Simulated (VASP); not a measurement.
Input of a VASP 6.6.1 run:

INCAR

```
  PREC = Accurate
  ENCUT = 520
  EDIFF = 1E-6
  ISMEAR = 0
  SIGMA = 0.05
  LREAL = False
  LASPH = True
  NELM = 100
  ALGO = Fast
  ISIF = 2
  LWAVE = False
  LCHARG = False
  MAGMOM = 0 0 0 0 0 0
  LORBIT = 11
  LSORBIT = True
  GGA_COMPAT = False
  LMAXMIX = 4
  GGA = PE
  IVDW = 11
  IBRION = 2
  NSW = 60
  EDIFFG = -0.01
```

KPOINTS

```
Automatic mesh
0
Gamma
  7 7 6
```

Contents of POSCAR:

```
NiPt
1.0
    2.7099397941      0.0000000000      0.0000000000
    0.0000000000      2.7099397941      0.0000000000
    0.0000000000      0.0000000000      3.5783200000
Pt Ni
1 1
Selective dynamics
Direct
   -0.0010740000     -0.0046260000     -0.0000880000  F F F
    0.5036780000      0.5033400000      0.4979380000  T T T
```

Potentials or basis: VASP PAW PBE potentials, release 64 (Pt, Ni_pv).

Launch:

```console
$ cat potpaw_PBE.64/Pt/POTCAR potpaw_PBE.64/Ni_pv/POTCAR > POTCAR
$ mpirun -np 1 vasp_ncl > vasp.out
```

**Question.** Estimate the dispersion energy per atom.

**Answer.** -0.640 eV.

**Question.** What does it give for the energy gained by relaxing?

**Answer.** 0.9 meV/atom.

Stress tensor (GPa, compression positive):
```
-7.25  0.00  0.00
 0.00 -7.26  0.00
 0.00  0.00 -4.03
```

Run time: the PBE+D3 relaxation with spin-orbit coupling behind this (2 atoms in its input) took 19 min of wall time on one MPI rank of Intel Xeon 6975P-C (Granite Rapids). The host was shared with other jobs.
